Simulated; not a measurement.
Space group P4/mmm (No. 123). a = 3.946 Å, b = 3.946 Å, c = 3.688 Å, α = 90.00°, β = 90.00°, γ = 90.00°
```json
{"atom": "Ti", "site": "1a", "symmetry": "4/mmm", "x": "0.0000", "y": "0.0000", "z": "0.0000"}
{"atom": "O", "site": "1b", "symmetry": "4/mmm", "x": "0.0000", "y": "0.0000", "z": "0.5000"}
{"atom": "F", "site": "2f", "symmetry": "mmm.", "x": "0.5000", "y": "0.0000", "z": "0.0000"}
```

Equation of state of this TiOF2 structure (not necessarily the ground state), with shape and atoms relaxed at each volume where symmetry leaves them free. The calculation used DFT PBE, scalar-relativistic, plane waves, PAW.

Settings: cutoff 420 eV, Γ-centred mesh 8×8×8 on the computed 4-atom cell, Gaussian smearing of 0.02 eV; no spin polarisation.

| V (Å³/atom) | E − E(largest V) (meV/atom) | P (GPa) | gap on mesh (eV) |
| --- | --- | --- | --- |
| 12.633 | 55.50 | 21.42 | 2.19 |
| 13.064 | 7.29 | 14.64 | 2.22 |
| 13.494 | -24.13 | 8.91 | 2.24 |
| 13.925 | -41.39 | 4.08 | 2.24 |
| 14.356 | -46.71 | -0.02 | 2.18 |
| 14.786 | -41.93 | -3.46 | 2.12 |
| 15.217 | -28.63 | -6.36 | 2.07 |
| 15.791 | 0.00 | -9.53 | 2.00 |

Task: Fit a third-order Birch–Murnaghan equation to E(V).

Result: V0 = 14.36 Å³/atom, B0 = 125 GPa, B0' = 4.6.

Cost: 8 runs of about 1.6 core-minutes in all, on Intel Xeon 6975P-C (Granite Rapids) (shared hosts).